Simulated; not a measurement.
# ZnSe: random displacements

All numbers below come from an electronic-structure code, DFT PBE, scalar-relativistic, plane waves, PAW. The runs took a 420 eV cutoff, a Γ-centred 6×6×6 mesh and Gaussian smearing (0.05 eV). No spin polarisation. Energies are free energies at this smearing, counted from the undisturbed cell; pressure is positive in compression.

The undisturbed cell (as given, not relaxed at this level):

```
Zn Se
1.0
     5.66760    0.00000    0.00000
     0.00000   -5.66760    0.00000
     0.00000    0.00000   -5.66760
Zn Se
4 4
Cartesian
  0.0000 -2.8338 -2.8338
  2.8338 0.0000 -2.8338
  2.8338 -2.8338 0.0000
  0.0000 0.0000 0.0000
  4.2507 -4.2507 -4.2507
  1.4169 -1.4169 -4.2507
  1.4169 -4.2507 -1.4169
  4.2507 -1.4169 -1.4169
```

The atoms are displaced (Å, in the unstrained cell):

```csv
atom,ux,uy,uz
Zn1,0.192,-0.019,0.111
Zn2,0.021,-0.026,0.101
Zn3,-0.167,-0.002,-0.063
Zn4,-0.243,-0.138,-0.186
Se5,0.272,-0.037,-0.287
Se6,-0.188,0.142,0.218
Se7,-0.102,-0.345,-0.088
Se8,0.213,0.427,0.194
```

Strain (Voigt, engineering shear): (0.0435, -0.0133, 0.0464, -0.0014, 0.0615, 0.0372).

What are the energy change, the stress and the forces?

ΔE = 817.8 meV/atom; stress (xx, yy, zz, yz, xz, xy; compression positive) (9.20, 8.56, 11.35, 10.27, 6.38, 6.32) GPa; gap on the mesh 0.65 eV.
```csv
atom,Fx (eV/Å),Fy,Fz
Zn1,-0.75,-0.35,0.00
Zn2,1.41,-0.43,-1.51
Zn3,0.27,-0.08,0.57
Zn4,11.78,7.63,11.28
Se5,-2.17,2.50,2.80
Se6,1.39,-0.27,-1.36
Se7,0.39,2.51,1.14
Se8,-12.32,-11.50,-12.92
```

Cost: 1 run of about 2.4 core-minutes, on Intel Xeon Platinum 8375C (Ice Lake) (shared hosts).